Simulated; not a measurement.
Sb2Au:

```
Au Sb
1.0
     0.00000    3.32800    3.32800
     3.32800    0.00000    3.32800
     3.32800    3.32800    0.00000
Au Sb
1 2
Direct
  0.00000 0.00000 0.00000
  0.75000 0.75000 0.75000
  0.25000 0.25000 0.25000
```

* Program: an electronic-structure code
* Task: relaxation of cell and atoms
* Functional: revPBE
* Potentials or basis: built-in PAW
* Cutoff: 420 eV (not typed: the program's choice for these potentials)
* k mesh: 7 × 7 × 7
* Occupations: fermi-dirac, width 0.05 eV
* Spin: no spin polarisation

At the start: volume 24.57 Å³/atom.

Task: How do energy, volume and symmetry change on relaxing?

Result: It ends after 5 steps and the volume is 27.66 Å³/atom (+12.5 %); space group Fm-3m (No. 225, to 0.05 Å).

Step by step:
```
step  energy change (eV)  largest force (eV/Å)  volume (Å³)
   1              0.0000                0.0000        73.72
   2             -0.2623                0.0000        85.03
   3             -0.2723                0.0000        83.42
   4             -0.2729                0.0000        82.97
   5             -0.2748                0.0000        82.97
```

Final structure:
```
CELL_PARAMETERS angstrom
0.00000 3.46174 3.46174
3.46174 0.00000 3.46174
3.46174 3.46174 0.00000
ATOMIC_POSITIONS crystal
Au 0.00000 0.00000 0.00000
Sb 0.75000 0.75000 0.75000
Sb 0.25000 0.25000 0.25000
```

Caveat: the plane-wave basis is chosen anew once the cell has moved, so the energies of steps on either side of that aren't comparable; the PAW data sets come from PBE, with cores solved anew for the run's functional, which leaves a small shift of forces and pressure.

Run time: the revPBE cell relaxation behind this (3 atoms in its input) needed 7.4 s (wall time) on 2 threads of Arm Neoverse V2, with a peak memory of 0.39 GiB. The command was `dft run input.yaml --threads 2 --pin off --max-ram 5632MiB --backend cpu --events-out ev --progress --plain --runs-dir out`. The host was shared, and the program was a development build.
